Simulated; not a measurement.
A run of the program:

File input.yaml:

```yaml
crystal:
  lattice:
    - [4.3113997005, 0.0, 0.0]
    - [-2.1556998503, 3.7337816665, 0.0]
    - [0.0, 0.0, 7.08878558]
  atoms:
    - { symbol: In, position: [0.3333333333, 0.6666666667, 0.00058814] }
    - { symbol: In, position: [0.6666666667, 0.3333333333, 0.50058814] }
    - { symbol: As, position: [0.3333333333, 0.6666666667, 0.37491186] }
    - { symbol: As, position: [0.6666666667, 0.3333333333, 0.87491186] }
hamiltonian:
  xc: lda
  pseudopotentials: { kind: paw }
kpoints:
  mp_grid: { grid: [6, 6, 3] }
scf:
  occupations: { method: fermi_dirac, width: 0.05 }
phonons:
  method: dfpt
```

Potentials or basis: built-in PAW.

Command:

```sh
$ dft run input.yaml --threads 2 --pin off --max-ram 5120MiB --backend cpu --events-out ev --progress --plain --runs-dir out
```

Hardware: 2 threads of Arm Neoverse V1, on a shared host.

Question: Estimate the wall time of this run.

Answer: Run time: 38 s on 2 threads of Arm Neoverse V1 (shared host), peak memory 0.76 GiB. Counts: scf iterations 10, plane waves 2237, k points 34, bands 34.
